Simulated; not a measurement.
Crystal: LuAs.

```xyz
2
Lattice="0.0000 2.8382 2.8382 2.8382 0.0000 2.8382 2.8382 2.8382 0.0000" Properties=species:S:1:pos:R:3 pbc="T T T"
Lu    2.8382    2.8382    2.8382
As    0.0000    0.0000    0.0000
```

The cell is a database's computed one.

Base run:

- Program: an electronic-structure code
- Functional: LDA
- Potentials or basis: built-in PAW
- Cutoff: 420 eV (not typed: the program's choice for these potentials)
- k mesh: 8 × 8 × 8
- Occupations: fermi-dirac, width 0.05 eV
- Spin: no spin polarisation

Its results: band gap on the k mesh none (metal or under the smearing width); pressure -5.5 GPa.

**Question.** The run is repeated on the same cell with these changes: functional from LDA to r2SCAN; cutoff from 420 eV (not typed: the program's choice for these potentials) to 500 eV (not typed: the program's choice for these potentials). What comes out?

**Answer.** Band gap on the k mesh none (metal or under the smearing width); pressure 0.0 GPa.

Caveats: spin-orbit coupling is left out, which moves the levels of the heavy elements; the PAW data sets come from PBE, with cores solved anew for the run's functional, which leaves a small shift of forces and pressure.

Wall times with 2 atoms in the input: LDA band structure, 6.7 s; r2SCAN band structure, 10 s. They ran on 2 threads of Arm Neoverse N1. Launch command: `dft run input.yaml --threads 2 --pin off --max-ram 5632MiB --backend cpu --events-out ev --progress --plain --runs-dir out`. This isn't a like-for-like benchmark. The hosts were shared, and the program was a development build.
